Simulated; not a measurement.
Working through a reaction energy of NaMgF3 from NaF and MgF2

Program: an electronic-structure code, Python API.

Interactive session:
```pycon
>>> from collections import Counter
>>> import dft
>>> import numpy as np
>>> from pymatgen.analysis.reaction_calculator import ComputedReaction
>>> from pymatgen.entries.computed_entries import ComputedEntry
>>> PHASES = {
...     'NaMgF3 Pm-3m': (
...         [(3.876, 0.0, 0.0), (0.0, 3.876, 0.0), (0.0, 0.0, 3.876)],
...         [
...             ('Na', (0.0, 0.0, 0.0)),
...             ('Mg', (0.5, 0.5, 0.5)),
...             ('F', (0.5, 0.5, 0.0)),
...             ('F', (0.0, 0.5, 0.5)),
...             ('F', (0.5, 0.0, 0.5)),
...         ],
...     ),
...     'NaF Fm-3m': (
...         [(0.0, 2.32, 2.32), (2.32, 0.0, 2.32), (2.32, 2.32, 0.0)],
...         [
...             ('Na', (0.0, 0.0, 0.0)),
...             ('F', (0.5, 0.5, 0.5)),
...         ],
...     ),
...     'MgF2 P4_2/mnm': (
...         [(4.625, 0.0, 0.0), (0.0, 4.625, 0.0), (0.0, 0.0, 3.052)],
...         [
...             ('Mg', (0.0, 0.0, 0.0)),
...             ('Mg', (0.5, 0.5, 0.5)),
...             ('F', (0.303, 0.303, 0.0)),
...             ('F', (0.197, 0.803, 0.5)),
...             ('F', (0.697, 0.697, 0.0)),
...             ('F', (0.803, 0.197, 0.5)),
...         ],
...     ),
... }
>>> def build(vectors, sites):
...     crystal = dft.Crystal(lattice=dft.Lattice.of(vectors))
...     for symbol, position in sites:
...         crystal = crystal.atom(symbol, position)
...     return crystal
...
>>> def compute(name, crystal):
...     calc = (
...         crystal.calculation()
...         .scf(tolerance=1e-08, max_iterations=200)
...         .accuracy('low')
...         .functional('PBEsol')
...         .initial_density(normalization='cell')
...         .basis(500)
...         .kpoints(spacing=0.34)
...         .occupations('fixed')
...         .stress()
...     )
...     return calc.run()
...
>>> def counts(outcome):
...     return Counter(site.symbol for site in outcome.lattice.sites)
...
>>> def volume_per_atom(outcome):
...     return abs(np.linalg.det(outcome.lattice.cell_ang)) / len(outcome.lattice.sites)
...
>>> phases = {name: build(*cell) for name, cell in PHASES.items()}
>>> done = {}
>>> for name, crystal in phases.items():
...     done[name] = compute(name, crystal)
...     print(f'{name}: {done[name].report["energy_sigma0_ev"]:.4f} eV, {len(done[name].lattice.sites)} atoms')
...
DeckWarning: output.stress: scf.convergence.dr2_threshold = 1e-8 eV is looser than the 5e-10 eV advised for a printed stress (1e-10 eV for each atom of the cell: 5). What an SCF threshold leaves in a stress goes as its square root, and in the free energy as [...]
NaMgF3 Pm-3m: -5796.8095 eV, 5 atoms
DeckWarning: output.stress: scf.convergence.dr2_threshold = 1e-8 eV is looser than the 2e-10 eV advised for a printed stress (1e-10 eV for each atom of the cell: 2). What an SCF threshold leaves in a stress goes as its square root, and in the free energy as [...]
NaF Fm-3m: -2278.9272 eV, 2 atoms
DeckWarning: output.stress: scf.convergence.dr2_threshold = 1e-8 eV is looser than the 6e-10 eV advised for a printed stress (1e-10 eV for each atom of the cell: 6). What an SCF threshold leaves in a stress goes as its square root, and in the free energy as [...]
MgF2 P4_2/mnm: -7035.9090 eV, 6 atoms
>>> entry = {name: ComputedEntry(dict(counts(o)), o.report['energy_sigma0_ev']) for name, o in done.items()}
>>> reaction = ComputedReaction([entry['NaF Fm-3m'], entry['MgF2 P4_2/mnm']], [entry['NaMgF3 Pm-3m']])
>>> reaction.normalize_to(entry['NaMgF3 Pm-3m'].composition.reduced_composition)
>>> print(reaction)
NaF + MgF2 -> NaMgF3
>>> print('energy per formula unit of the product:', round(reaction.calculated_reaction_energy, 4), 'eV')
energy per formula unit of the product: 0.0722 eV
>>> for name, o in done.items():
...     print(f'  {name:18s} {volume_per_atom(o):7.3f} A^3/atom')
...
  NaMgF3 Pm-3m        11.646 A^3/atom
  NaF Fm-3m           12.487 A^3/atom
  MgF2 P4_2/mnm       10.881 A^3/atom
```

Notes:
- The settings weren't tested for convergence.
- Of the deposited cell: it was measured well above room temperature.
- The cells come from databases of deposited and of computed structures, and not all need be stable phases.
- Warnings are shown shortened and without file and line.
- The reactants and the product are the structures named, not necessarily the lowest of each compound, so sign and change of volume hang on that choice. A semilocal functional's error on such energies is often 0.05 to 0.1 eV an atom, and 0.1 to 0.3 eV against gases such as O2 or F2.
- Run time: 7.8 s on 1 thread of Arm Neoverse V1, with other jobs on the host, peak memory 0.51 GiB.

(Lines on the test bed's own set-up are left out of the output.)
